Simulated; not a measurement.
NiO2: equilibrium cell

Method: plane-wave DFT with PAW (420 eV, 500 eV for r²SCAN). Each run relaxes cell and atoms to zero pressure from this start:

```yaml
crystal:
  lattice:
    - [2.43770, -1.40705, 0.00000]
    - [2.43770, 1.40705, 0.00000]
    - [-1.60732, 0.00000, 4.52531]
  atoms:
    - { symbol: Ni, position: [0.00000, 0.00000, 0.00000] }
    - { symbol: O, position: [0.73800, 0.73800, 0.23100] }
    - { symbol: O, position: [0.26200, 0.26200, 0.76900] }
```

```json
{
 "Γ-centred k-mesh": "12×12×6",
 "occupation rule": "Gaussian smearing, 0.02 eV",
 "spin treatment": "unpolarised"
}
```

Lengths are those of the cell as run.

Order by relaxed volume, smallest first.
A. r2SCAN
B. PBEsol
C. PBE
D. LDA

D (9.47 Å³/atom), A (10.27 Å³/atom), B (10.88 Å³/atom), C (12.20 Å³/atom).

```json
{"functional": "LDA", "a (Å)": "2.762", "c (Å)": "4.586", "α (°)": "107.52", "β (°)": "107.52", "γ (°)": "60.00", "volume (Å³/atom)": "9.47", "gap on mesh (eV)": "0.83"}
{"functional": "PBEsol", "a (Å)": "2.785", "c (Å)": "5.117", "α (°)": "105.75", "β (°)": "105.75", "γ (°)": "60.00", "volume (Å³/atom)": "10.88", "gap on mesh (eV)": "1.04"}
{"functional": "PBE", "a (Å)": "2.821", "c (Å)": "5.551", "α (°)": "104.63", "β (°)": "104.63", "γ (°)": "60.00", "volume (Å³/atom)": "12.20", "gap on mesh (eV)": "1.15"}
{"functional": "r2SCAN", "a (Å)": "2.776", "c (Å)": "4.881", "α (°)": "106.44", "β (°)": "106.44", "γ (°)": "60.00", "volume (Å³/atom)": "10.27", "gap on mesh (eV)": "1.48"}
```

Cost: 4 runs of about 11 core-minutes in all, on Intel Xeon Processor @ 2.70GHz (shared hosts).